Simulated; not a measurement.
Runs of the program on TePd. The structure is hexagonal, space group P6_3/mmc (No. 194). Conventional cell: a = 4.152 Å, b = 4.152 Å, c = 5.672 Å, α = 90.00°, β = 90.00°, γ = 120.00°. Te (site symmetry -6m2) is surrounded by 6 Pd at 2.79 Å. Pd (site symmetry -3m) has 6 Te at 2.79 Å and 2 Pd at 2.84 Å as nearest neighbours.

```csv
task,level,U,cell,k mesh,hubbard projectors,double counting,points for each segment of the path,mesh quality,gap on the mesh (eV),pressure (GPa),relaxed volume (Å³/atom)
relaxation of cell and atoms,BLYP+D4,-,relaxed,7 × 7 × 5,-,-,-,not flagged,-,0.0,(b)
projected density of states,PBEsol+U,Pd d U = 2 eV,as given,7 × 7 × 5,ortho-atomic (the default),fll (the default),-,not flagged,none,-0.8,-
relaxation of cell and atoms,BLYP,-,relaxed,7 × 7 × 5,-,-,-,not flagged,-,0.0,23.78
band structure,LDA,-,as given,7 × 7 × 5,-,-,14,not flagged,none,-3.4,-
band structure,HSE06,-,as given,4 × 4 × 3,-,-,4,coarse,none,-,-
projected density of states,PBEsol+U,Pd d U = 6 eV,as given,7 × 7 × 5,ortho-atomic (the default),fll (the default),-,not flagged,none,(a),-
relaxation of cell and atoms,PBEsol,-,relaxed,7 × 7 × 5,-,-,-,not flagged,-,0.0,21.03
```

Alike in all rows: potentials or basis built-in PAW; no spin polarisation; cutoff (eV) 420; smearing fermi-dirac 0.05 eV.

Fill in the values left out.

(a) -0.4; (b) 22.02.

Caveats: some runs use coarse meshes; the PAW data sets come from PBE, with cores solved anew for the run's functional, which leaves a small shift of forces and pressure; the plane-wave basis is chosen anew once the cell has moved, so the energies of steps on either side of that aren't comparable (some runs); the potentials were made for another functional, which shifts forces and pressure (some runs); U without spin polarisation on a metal has little footing (some runs); the U is typed as a test and isn't derived for this compound (some runs); the density of states is complete only up to the lowest level of the last band computed (some runs); the volume moved by +12 % from the deposited cell, more than functionals usually miss (some runs).

A k mesh can miss the band edges, and the runs leave out spin-orbit coupling on Pd, Te.

A gap of «none» marks a metal or a gap under the smearing width.

Not every run made on this cell is shown here.

Cost: 7 timed runs behind this (inputs of 4 atoms) took 2.4 to 99 s of wall time each (median 3.7 s), on 2 threads of AMD EPYC 9R45 (Zen 5) or Arm Neoverse V1. For example: LDA band structure, 2.4 s; PBEsol cell relaxation, 3.2 s; BLYP cell relaxation, 3.5 s; BLYP+D4 cell relaxation, 3.7 s; HSE06 band structure, 99 s. Launch command: `dft run input.yaml --threads 2 --pin off --max-ram 5632MiB --backend cpu --events-out ev --progress --plain --runs-dir out`. The times give a sense of scale, and aren't a controlled comparison. The hosts were shared, and the program was a development build.
